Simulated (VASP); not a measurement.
Crystal: WO3.

```
CELL_PARAMETERS angstrom
5.30310 0.00000 0.00000
0.00000 5.30310 0.00000
0.00000 0.00000 3.93480
ATOMIC_POSITIONS crystal
W 0.00000 0.50000 0.06640
W 0.50000 0.00000 0.93360
O 0.00000 0.50000 0.50600
O 0.50000 0.00000 0.49400
O 0.25000 0.25000 0.00000
O 0.75000 0.25000 0.00000
O 0.75000 0.75000 0.00000
O 0.25000 0.75000 0.00000
```

```yaml
Program: VASP 6.6.1
Task: relaxation of cell and atoms
Functional: RPBE
Dispersion: D3(BJ)
Potentials_or_basis: VASP PAW PBE potentials, release 64 (W_sv, O)
Cutoff: 600 eV
k_mesh: 5 × 5 × 7
Occupations: fermi-dirac, width 0.05 eV
Spin: no spin polarisation
```

At the start: pressure 9.8 GPa; volume 13.83 Å³/atom.

Where does the relaxation end?

Over 32 steps the energy falls by 106.9 meV/atom and the volume is 14.20 Å³/atom (+2.6 %); space group P4/nmm (No. 129, to 0.05 Å).

Step by step:
```
step  energy change (eV)  largest force (eV/Å)  pressure (GPa)  volume (Å³)
   1              0.0000                1.1515            9.76       110.66
   2              0.3894                3.1871          -21.63       124.69
   3             -0.6844                1.4902           -9.90       116.89
   4             -0.5839                8.5955           58.96       113.54
   5             -0.7414                1.3943           -6.89       116.12
   6             -0.7776                2.7717            9.39       114.82
   7             -0.7798                1.9206            1.52       115.22
   8             -0.7809                2.1500            3.65       115.09
   9             -0.0783                1.3181          -18.12       124.97
  10             -0.6725                0.8806          -11.07       117.99
  11             -0.7633                0.8383           -8.46       116.34
  12             -0.7863                0.9803           -5.98       115.73
  13             -0.7917                1.2214           -3.03       115.41
  14             -0.8038                1.1551            2.45       113.56
  15             -0.8396                0.1480           -0.04       114.39
  16             -0.8488                0.1872           -1.50       114.22
  17             -0.8503                0.2970           -1.85       114.11
  18             -0.8525                0.2189            1.02       113.59
  19             -0.8530                0.1262           -0.03       113.75
  20             -0.8533                0.1007            0.01       113.75
  21             -0.8539                0.1246            0.13       113.75
  22             -0.8542                0.2362            0.44       113.75
  23             -0.8543                0.2053            0.35       113.75
  24             -0.8544                0.1661            0.14       113.77
  25             -0.8546                0.0705           -0.39       113.81
  26             -0.8546                0.0566           -0.45       113.81
  27             -0.8547                0.0478           -0.39       113.79
  28             -0.8550                0.0227           -0.17       113.73
  29             -0.8550                0.0530            0.28       113.60
  30             -0.8551                0.0387            0.11       113.65
  31             -0.8553                0.0295            0.06       113.63
  32             -0.8556                0.0086           -0.03       113.56
```

Final structure:
```
CELL_PARAMETERS angstrom
5.31717 0.00000 0.00000
0.00000 5.31717 0.00000
0.00000 0.00000 4.01676
ATOMIC_POSITIONS crystal
W 0.00000 0.50000 0.07320
W 0.50000 0.00000 0.92680
O 0.00000 0.50000 0.50958
O 0.50000 0.00000 0.49042
O 0.25000 0.25000 0.00000
O 0.75000 0.25000 0.00000
O 0.75000 0.75000 0.00000
O 0.25000 0.75000 0.00000
```

Caveat: the PAW data sets were made with another functional, which shifts forces and pressure a little.

Time and hardware: the RPBE+D3(BJ) cell relaxation behind this (8 atoms in its input) took 15 min (wall time) on one MPI rank of Intel Xeon 6975P-C (Granite Rapids). The command was `mpirun -np 1 vasp_std > vasp.out`. The host was shared with other jobs, which can slow a run.
